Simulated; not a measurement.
**BaReH9: field gradients at two levels of theory**

Cell: a computed structure from the Materials Project (it need not be an observed phase), atoms as given.

Space group Cmcm (No. 63); a = 5.2075, b = 9.4072, c = 9.3657 Å.

```
site  Wyckoff  site symmetry       x       y       z
  Ba       4a          2/m..  0.0000  0.0000  0.0000
  Re       4c            m2m  0.5000  0.1841  0.2500
  H5       8f            m..  0.5000  0.1106  0.0853
  H9      16h              1  0.7432  0.2500  0.3516
 H17       8g            ..m  0.7136  0.0451  0.2500
 H21       4c            m2m  0.5000  0.3624  0.2500
```

One atom of each set is listed; the run and its k-mesh use a cell of 22 atoms with edges of 5.38, 5.38, 9.37 Å.

First run. Level of theory: DFT, PBE, plane waves and PAW, scalar-relativistic, 420 eV cutoff, Γ-centred 6×6×3 k-points, Fermi–Dirac smearing 0.02 eV.

```json
{"site": "Ba", "V_zz (10²¹ V/m²)": "-5.07", "η": "0.36"}
{"site": "Re", "V_zz (10²¹ V/m²)": "-2.82", "η": "0.92"}
{"site": "H5", "V_zz (10²¹ V/m²)": "1.23", "η": "0.15"}
{"site": "H9", "V_zz (10²¹ V/m²)": "1.16", "η": "0.13"}
{"site": "H17", "V_zz (10²¹ V/m²)": "1.14", "η": "0.16"}
{"site": "H21", "V_zz (10²¹ V/m²)": "1.33", "η": "0.19"}
```

Second run. The same atoms and settings, except that the functional is r2SCAN and the cutoff is 500 eV.

**Question.** Given the first result, estimate the second.

**Answer.** 

```tsv
site	V_zz	η	change of V_zz
Ba	-5.32	0.28	-0.25
Re	-2.54	0.97	+0.28
H5	1.21	0.16	-0.02
H9	1.14	0.14	-0.02
H17	1.13	0.17	-0.01
H21	1.31	0.19	-0.02
```

The largest change of V_zz is on Re, from -2.82 to -2.54. In per cent, |V_zz| changes by +5 on Ba, -10 on Re, -2 to -1 on H (all sites that start above 0.5).

Spin–orbit coupling is left out, which by the program's warning shifts gradients at and beside heavy atoms such as Re by some per cent, and by up to a factor of two.
For the second run: The largest force is 0.3 eV/Å, so the atoms aren't at the calculated equilibrium and relaxing them would move these values.

Timing: of two timed runs behind this (inputs of 22 atoms), the shorter took 50 s of wall time and the longer 1.7 min, on one thread of Arm Neoverse N1. Launch command: `dft run input.yaml --threads 1 --pin off --max-ram 2560MiB --backend cpu --events-out ev --progress --plain --runs-dir out`. The hosts were shared, and the program was a development build.
